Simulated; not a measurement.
# TiRh: response to a stretch of c alone

How does TiRh answer a stretch of c alone between -6 and +6 %? At each strain the rest of the cell is held and the atoms relax, within the symmetry that is left.

Method: DFT PBEsol, scalar-relativistic, plane waves, PAW.

2 further runs of the same task are left out: 2 set aside as unsound or not needed.

### Step 1. The system as given

Symmetry: Pm-3m, No. 221, cubic system. Conventional cell: a = 3.071 Å, b = 3.071 Å, c = 3.071 Å, α = 90.00°, β = 90.00°, γ = 90.00°. Around Ti (site symmetry m-3m) lie 8 Rh at 2.66 Å. Around Rh (site symmetry m-3m) lie 8 Ti at 2.66 Å.

Structure file:

```
Ti Rh
1.0
     3.07082    0.00000    0.00000
     0.00000    3.07082    0.00000
     0.00000    0.00000    3.07082
Ti Rh
1 1
Direct
  0.50000 0.50000 0.50000
  0.00000 0.00000 0.00000
```

It goes back to an entry of the Materials Project, which need not be the stable form.

This cell was relaxed beforehand with the same method: volume 14.48 Å³/atom, gap on the mesh none (metal).

The unstrained cell comes from an earlier run at this level (2 atoms, E(σ→0) -8814.0936 eV, gap none (metal)).

### Step 2. The cell strained by -2.0 %

File input.yaml:

```yaml
crystal:
  lattice:
    - [3.0708193824, 0.0, 0.0]
    - [0.0, 3.0708193824, 0.0]
    - [0.0, 0.0, 3.0094029947]
  atoms:
    - { symbol: Ti, position: [0.5, 0.5, 0.5] }
    - { symbol: Rh, position: [0.0, 0.0, 0.0] }
basis:
  ecutwfc: 420
kpoints:
  mp_grid: { grid: [14, 14, 14] }
hamiltonian:
  xc: pbesol
scf:
  occupations: { method: gaussian, width: 0.1 }
output:
  forces: true
  stress: true
  eigenvalues: true
```

Log, cut to the lines that bear on the results:

```text
Warning: RAYON_NUM_THREADS=1 ignored (pool sized by the plan → 1); use --threads N
[...]
Pseudopotentials: kind: paw
Pseudopotential: Ti, paw, valence charge 12, recommended cutoff 420 eV (normal), Ti.paw
Pseudopotential: Rh, paw, valence charge 17, recommended cutoff 420 eV (normal), Rh.paw
Functional definition: PBEsol
[...]
Crystal: 2 atoms, lattice volume = 28.378 Å³
Basis set: ecut = 420 eV, 547 PW (Γ), exchange–correlation on 48×48×48 points (8 copies of the dense FFT grid, shifted against one another)
Bands: 19, of which v1, the nominal top of the filled ones, is band 15 counted from 1 (14 counted from 0)
Symmetry: 16 space group operations
Space group: P4/mmm (ITA 123), of the structure as read, at distance tolerance 3.1e-5 Å
k-points: 288 of 2744
[...]
SCF iter   1: F=—  HF=-8814.102097 eV  |F-HF|=—  |Δ(HF+E_count)|=         —  Δρ=1.21e-2  dr2=4.81e-2  ethr=1.77e-3  ⟨swp⟩=4.2  Hψ=21268  notcnv=0
[...]
SCF iter   6: F=-8814.094030 eV  HF=-8814.094030 eV  |F-HF|=1.84e-9  |Δ(HF+E_count)|=   1.04e-7  Δρ=6.19e-6  dr2=3.76e-9  ethr=3.45e-10  ⟨swp⟩=4.3  Hψ=17495  notcnv=0
the search or the solves at the SCF's close seem to have found levels that the self-consistency loop had missed (the run counts 2). By its estimate they hold under 1e-12 electrons; where the run keeps them, the occupations were computed again with them
[...]
SCF converged after 6 iterations
Free energy (F): -8814.094030 eV
[...]
E sigma→0 (E₀):  -8814.086742 eV
Entropy (-TS):   -0.014575 eV (-7.288 meV/atom)
Fermi energy:    19.673764 eV
[...]
--- Forces (eV/Å), atoms counted from 1 ---
  atom   1  Ti     0.00000000    -0.00000000    -0.00000000
  atom   2  Rh     0.00000000     0.00000000     0.00000000
[...]
--- Stress (GPa, compression-positive) ---
        4.729942      -0.000000       0.000000
       -0.000000       4.729942      -0.000000
        0.000000      -0.000000       3.640019
  P = ⅓ Tr σ = 4.3666 GPa (43.666 kbar)
--- Band table (eV; the first three rows and the last of 288) ---
  k-point 0: bands = ["-59.3277", "-37.5887", "-27.2214", "-27.2214", "-27.2152", "-13.8359", "-13.8359", "-13.8131", "11.8261", "14.0094", "14.0293", "17.0242", "17.1729", "17.1729", "20.3693", "20.5726", "22.3005", "22.3005", "22.3269"]
[...]
```

Run time: 9.6 s. Hardware: 1 thread of an Arm CPU, shared host; peak memory 0.41 GiB.

The cell is held at each strain. Atoms start from the nearest strain of the same sign that is done. Symmetry fixes all atoms here, so a single point is enough.

### Step 3. The cell strained by +2.0 %

Changes to input.yaml since step 2:

```diff
@@ -4,3 +4,3 @@
     - [0.0, 3.0708193824, 0.0]
-    - [0.0, 0.0, 3.0094029947]
+    - [0.0, 0.0, 3.13223577]
   atoms:
```

Log, cut to the lines that bear on the results:

```text
Warning: RAYON_NUM_THREADS=1 ignored (pool sized by the plan → 1); use --threads N
[...]
[... 4 set-up lines as earlier in the session ...]
[...]
Crystal: 2 atoms, lattice volume = 29.537 Å³
Basis set: ecut = 420 eV, 595 PW (Γ), exchange–correlation on 48×48×48 points (8 copies of the dense FFT grid, shifted against one another)
Bands: 19, of which v1, the nominal top of the filled ones, is band 15 counted from 1 (14 counted from 0)
[... 2 set-up lines as earlier in the session ...]
k-points: 288 of 2744
[...]
SCF iter   1: F=—  HF=-8814.101811 eV  |F-HF|=—  |Δ(HF+E_count)|=         —  Δρ=1.10e-2  dr2=4.05e-2  ethr=1.77e-3  ⟨swp⟩=4.2  Hψ=21257  notcnv=0
[...]
SCF iter   6: F=-8814.094845 eV  HF=-8814.094845 eV  |F-HF|=2.48e-9  |Δ(HF+E_count)|=   1.50e-8  Δρ=4.96e-6  dr2=3.64e-9  ethr=2.12e-10  ⟨swp⟩=2.6  Hψ=20231  notcnv=0
[...]
SCF converged after 6 iterations
Free energy (F): -8814.094845 eV
[...]
E sigma→0 (E₀):  -8814.087593 eV
Entropy (-TS):   -0.014504 eV (-7.252 meV/atom)
Fermi energy:    18.736808 eV
[...]
--- Forces (eV/Å), atoms counted from 1 ---
  atom   1  Ti     0.00000000    -0.00000000    -0.00000000
  atom   2  Rh    -0.00000000     0.00000000     0.00000000
[...]
--- Stress (GPa, compression-positive) ---
       -4.351269      -0.000000       0.000000
       -0.000000      -4.351269      -0.000000
        0.000000      -0.000000      -3.079870
  P = ⅓ Tr σ = -3.9275 GPa (-39.275 kbar)
--- Band table (eV; the first three rows and the last of 288) ---
  k-point 0: bands = ["-60.1457", "-38.5861", "-28.0365", "-28.0350", "-28.0350", "-14.8409", "-14.8226", "-14.8226", "11.0873", "13.3899", "13.4071", "16.2755", "16.2755", "16.4064", "19.4132", "19.5952", "21.2170", "21.2411", "21.2411"]
[...]
```

Run time: 7.2 s. Hardware: 1 thread of an Arm CPU, shared host; peak memory 0.41 GiB.

### Step 4. The cell strained by -4.0 %

Changes to input.yaml since step 3:

```diff
@@ -4,3 +4,3 @@
     - [0.0, 3.0708193824, 0.0]
-    - [0.0, 0.0, 3.13223577]
+    - [0.0, 0.0, 2.9479866071]
   atoms:
```

Log, cut to the lines that bear on the results:

```text
Warning: RAYON_NUM_THREADS=1 ignored (pool sized by the plan → 1); use --threads N
[...]
[... 4 set-up lines as earlier in the session ...]
[...]
Crystal: 2 atoms, lattice volume = 27.799 Å³
Basis set: ecut = 420 eV, 537 PW (Γ), exchange–correlation on 48×48×40 points (8 copies of the dense FFT grid, shifted against one another)
Bands: 19, of which v1, the nominal top of the filled ones, is band 15 counted from 1 (14 counted from 0)
[... 1 set-up line as earlier in the session ...]
Space group: P4/mmm (ITA 123), of the structure as read, at distance tolerance 3.0e-5 Å
k-points: 288 of 2744
[...]
SCF iter   1: F=—  HF=-8814.084289 eV  |F-HF|=—  |Δ(HF+E_count)|=         —  Δρ=1.33e-2  dr2=5.61e-2  ethr=1.77e-3  ⟨swp⟩=4.2  Hψ=21328  notcnv=0
[...]
SCF iter   6: F=-8814.074827 eV  HF=-8814.074827 eV  |F-HF|=1.45e-9  |Δ(HF+E_count)|=   1.93e-7  Δρ=6.54e-6  dr2=3.55e-9  ethr=3.45e-10  ⟨swp⟩=4.5  Hψ=18427  notcnv=0
[...]
SCF converged after 6 iterations
Free energy (F): -8814.074827 eV
[...]
E sigma→0 (E₀):  -8814.068131 eV
Entropy (-TS):   -0.013392 eV (-6.696 meV/atom)
Fermi energy:    20.152115 eV
[...]
--- Forces (eV/Å), atoms counted from 1 ---
  atom   1  Ti     0.00000000    -0.00000000    -0.00000000
  atom   2  Rh    -0.00000000     0.00000000     0.00000000
[...]
--- Stress (GPa, compression-positive) ---
       10.124565      -0.000000       0.000000
       -0.000000      10.124565      -0.000000
        0.000000      -0.000000       7.273663
  P = ⅓ Tr σ = 9.1743 GPa (91.743 kbar)
--- Band table (eV; the first three rows and the last of 288) ---
  k-point 0: bands = ["-58.9066", "-37.0625", "-26.8019", "-26.8019", "-26.7878", "-13.3147", "-13.3147", "-13.2652", "12.2216", "14.3224", "14.3612", "17.3411", "17.6555", "17.6555", "20.7541", "21.1843", "22.8627", "22.8627", "22.9179"]
[...]
```

Wall time 6.2 s (1 thread of an Arm CPU, shared host); peak memory 0.41 GiB.

### Step 5. The cell strained by +4.0 %

Changes to input.yaml since step 4:

```diff
@@ -4,3 +4,3 @@
     - [0.0, 3.0708193824, 0.0]
-    - [0.0, 0.0, 2.9479866071]
+    - [0.0, 0.0, 3.1936521577]
   atoms:
```

Log, cut to the lines that bear on the results:

```text
Warning: RAYON_NUM_THREADS=1 ignored (pool sized by the plan → 1); use --threads N
[...]
[... 4 set-up lines as earlier in the session ...]
[...]
Crystal: 2 atoms, lattice volume = 30.116 Å³
Basis set: ecut = 420 eV, 603 PW (Γ), exchange–correlation on 48×48×48 points (8 copies of the dense FFT grid, shifted against one another)
Bands: 19, of which v1, the nominal top of the filled ones, is band 15 counted from 1 (14 counted from 0)
[... 2 set-up lines as earlier in the session ...]
k-points: 288 of 2744
[...]
SCF iter   1: F=—  HF=-8814.085938 eV  |F-HF|=—  |Δ(HF+E_count)|=         —  Δρ=1.10e-2  dr2=4.00e-2  ethr=1.77e-3  ⟨swp⟩=4.2  Hψ=21242  notcnv=0
[...]
SCF iter   6: F=-8814.078955 eV  HF=-8814.078955 eV  |F-HF|=2.00e-9  |Δ(HF+E_count)|=   1.14e-8  Δρ=3.96e-6  dr2=2.80e-9  ethr=1.55e-10  ⟨swp⟩=2.0  Hψ=18381  notcnv=0
[...]
SCF converged after 6 iterations
Free energy (F): -8814.078955 eV
[...]
E sigma→0 (E₀):  -8814.071702 eV
Entropy (-TS):   -0.014507 eV (-7.254 meV/atom)
Fermi energy:    18.280036 eV
[...]
--- Forces (eV/Å), atoms counted from 1 ---
  atom   1  Ti     0.00000000    -0.00000000     0.00000000
  atom   2  Rh    -0.00000000    -0.00000000     0.00000000
[...]
--- Stress (GPa, compression-positive) ---
       -8.418747       0.000000       0.000000
        0.000000      -8.418747       0.000000
        0.000000       0.000000      -5.695528
  P = ⅓ Tr σ = -7.5110 GPa (-75.110 kbar)
--- Band table (eV; the first three rows and the last of 288) ---
  k-point 0: bands = ["-60.5425", "-39.0594", "-28.4318", "-28.4290", "-28.4290", "-15.3229", "-15.2912", "-15.2912", "10.7419", "13.0828", "13.1162", "15.8579", "15.8579", "16.1046", "18.8638", "19.2069", "20.6951", "20.7409", "20.7409"]
[...]
```

It took 6.8 s on 1 thread of an Arm CPU, shared host; peak memory 0.42 GiB.

### Step 6. At -6.0 %

Changes to input.yaml since step 5:

```diff
@@ -4,3 +4,3 @@
     - [0.0, 3.0708193824, 0.0]
-    - [0.0, 0.0, 3.1936521577]
+    - [0.0, 0.0, 2.8865702194]
   atoms:
```

Log, cut to the lines that bear on the results:

```text
Warning: RAYON_NUM_THREADS=1 ignored (pool sized by the plan → 1); use --threads N
[...]
[... 4 set-up lines as earlier in the session ...]
[...]
Crystal: 2 atoms, lattice volume = 27.220 Å³
Basis set: ecut = 420 eV, 537 PW (Γ), exchange–correlation on 48×48×40 points (8 copies of the dense FFT grid, shifted against one another)
Bands: 19, of which v1, the nominal top of the filled ones, is band 15 counted from 1 (14 counted from 0)
[... 2 set-up lines as earlier in the session ...]
k-points: 288 of 2744
[...]
SCF iter   1: F=—  HF=-8814.047211 eV  |F-HF|=—  |Δ(HF+E_count)|=         —  Δρ=1.40e-2  dr2=5.55e-2  ethr=1.77e-3  ⟨swp⟩=4.2  Hψ=21340  notcnv=0
[...]
SCF converged after 6 iterations
Free energy (F): -8814.036914 eV
[...]
E sigma→0 (E₀):  -8814.030792 eV
Entropy (-TS):   -0.012244 eV (-6.122 meV/atom)
Fermi energy:    20.621614 eV
[...]
--- Forces (eV/Å), atoms counted from 1 ---
  atom   1  Ti     0.00000000    -0.00000000     0.00000000
  atom   2  Rh     0.00000000     0.00000000     0.00000000
[...]
--- Stress (GPa, compression-positive) ---
       14.914546       0.000000       0.000000
        0.000000      14.914546       0.000000
        0.000000       0.000000      14.151209
  P = ⅓ Tr σ = 14.6601 GPa (146.601 kbar)
--- Band table (eV; the first three rows and the last of 288) ---
  k-point 0: bands = ["-58.4579", "-36.5238", "-26.3610", "-26.3610", "-26.3188", "-12.7832", "-12.7832", "-12.6932", "12.6373", "14.6443", "14.7165", "17.6677", "18.1761", "18.1761", "21.1422", "21.8140", "23.4484", "23.4484", "23.5286"]
[...]
```

Run time: 8.3 s. Hardware: 1 thread of an Arm CPU, shared host; peak memory 0.41 GiB.

### Step 7. Strain +6.0 %

Changes to input.yaml since step 6:

```diff
@@ -4,3 +4,3 @@
     - [0.0, 3.0708193824, 0.0]
-    - [0.0, 0.0, 2.8865702194]
+    - [0.0, 0.0, 3.2550685453]
   atoms:
```

Log, cut to the lines that bear on the results:

```text
Warning: RAYON_NUM_THREADS=1 ignored (pool sized by the plan → 1); use --threads N
[...]
[... 4 set-up lines as earlier in the session ...]
[...]
Crystal: 2 atoms, lattice volume = 30.695 Å³
Basis set: ecut = 420 eV, 611 PW (Γ), exchange–correlation on 48×48×48 points (8 copies of the dense FFT grid, shifted against one another)
Bands: 19, of which v1, the nominal top of the filled ones, is band 15 counted from 1 (14 counted from 0)
[... 2 set-up lines as earlier in the session ...]
k-points: 288 of 2744
[...]
SCF iter   1: F=—  HF=-8814.060175 eV  |F-HF|=—  |Δ(HF+E_count)|=         —  Δρ=1.10e-2  dr2=4.04e-2  ethr=1.77e-3  ⟨swp⟩=4.2  Hψ=21214  notcnv=0
[...]
SCF iter   6: F=-8814.053080 eV  HF=-8814.053080 eV  |F-HF|=3.29e-9  |Δ(HF+E_count)|=   4.53e-8  Δρ=6.08e-6  dr2=5.23e-9  ethr=3.45e-10  ⟨swp⟩=4.2  Hψ=17285  notcnv=0
[...]
SCF converged after 6 iterations
Free energy (F): -8814.053080 eV
[...]
E sigma→0 (E₀):  -8814.046082 eV
Entropy (-TS):   -0.013995 eV (-6.997 meV/atom)
Fermi energy:    17.840095 eV
[...]
--- Forces (eV/Å), atoms counted from 1 ---
  atom   1  Ti     0.00000000    -0.00000000     0.00000000
  atom   2  Rh     0.00000000     0.00000000     0.00000000
[...]
--- Stress (GPa, compression-positive) ---
      -11.829142       0.000000       0.000000
        0.000000     -11.829142       0.000000
        0.000000       0.000000      -8.722118
  P = ⅓ Tr σ = -10.7935 GPa (-107.935 kbar)
--- Band table (eV; the first three rows and the last of 288) ---
  k-point 0: bands = ["-60.9293", "-39.5129", "-28.8193", "-28.8111", "-28.8111", "-15.7843", "-15.7395", "-15.7395", "10.4111", "12.7822", "12.8352", "15.4592", "15.4592", "15.8104", "18.3374", "18.8187", "20.1979", "20.2604", "20.2604"]
[...]
```

It took 7 s on 1 thread of an Arm CPU, shared host; peak memory 0.42 GiB.

### Step 8. All strains together

```
strain (%)  ΔE (meV/atom)  a (Å)  b (Å)  c (Å)     σxx     σyy    σzz
      -6.0           31.4  3.071  3.071  2.887   14.91   14.91  14.15
      -4.0           12.7  3.071  3.071  2.948   10.12   10.12   7.27
      -2.0            3.4  3.071  3.071  3.009    4.73    4.73   3.64
      +0.0            0.0  3.071  3.071  3.071    0.00    0.00   0.00
      +2.0            3.0  3.071  3.071  3.132   -4.35   -4.35  -3.08
      +4.0           10.9  3.071  3.071  3.194   -8.42   -8.42  -5.70
      +6.0           23.7  3.071  3.071  3.255  -11.83  -11.83  -8.72
```

ΔE is over the unstrained cell. Stress in GPa, positive in compression, on the Cartesian axes of the input. 

### Step 9. Outcome

```
                               quantity                    value
                    largest energy cost  31.4 meV/atom at -6.0 %
(1/V) d²E/dε² at zero strain, cubic fit                  169 GPa
```

**Reading.** From the curvature follows the elastic constant along c at held a and b: 169 GPa. Compression by 6 % costs 31.4 meV/atom and stretching 23.7.
